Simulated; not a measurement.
All-electron card of Bi₂Te₂S

```
Bi Te S
1.0
     2.15853    1.24623   10.00419
    -2.15853    1.24623   10.00419
     0.00000   -2.49245   10.00419
Bi Te S
2 2 1
Direct
  0.60800 0.60800 0.60800
  0.39200 0.39200 0.39200
  0.21200 0.21200 0.21200
  0.78800 0.78800 0.78800
  0.00000 0.00000 0.00000
```

Atoms are numbered in the order listed.

The cell is COD entry 1011150, as deposited and not checked against the literature; nothing was relaxed. It is an old determination, and later ones may differ.

No spin–orbit coupling, which matters for the heavy atoms here.

All numbers are computed: DFT, PBE, all-electron LAPW, scalar-relativistic; DFT, PBE, PAW with the program's default frozen-core files, scalar-relativistic.

For LAPW: a Γ-centred 7×7×7 k mesh, Fermi–Dirac smearing of 0.03 eV, basis error target 1 meV/atom, no spin polarisation. PAW takes a cutoff of 420 eV at this cell. The runs share mesh, smearing and spin set-up. Values come from LAPW unless marked.

| Quantity | Value |
| --- | --- |
| Pressure at this cell | -1.31 GPa |
| Band gap | 0.23 eV, direct at Γ (so small a gap may close at points that the mesh and path miss) |
| Stress xx, yy, zz (compression positive) | -1.05, -1.05, -1.83 GPa |
| Largest force | 0.677 eV/Å on Te3 |
| Löwdin charges (with 0.17 e of the cell spilling out of the atomic basis, so their sizes and signs hang on that basis) | Bi1 0.49, Te3 -0.13, S5 -0.56 e |
| Bader charges (from the PAW run) | Bi1 +0.86, Te3 -0.39, S5 -0.94 e |
| Volume per atom | 32.29 Å³ |

Cost: of two timed runs behind this (inputs of 5 atoms), the shorter took 30 s of wall time and the longer 55 s, on 2 threads (processor not recorded). The program was a development build.
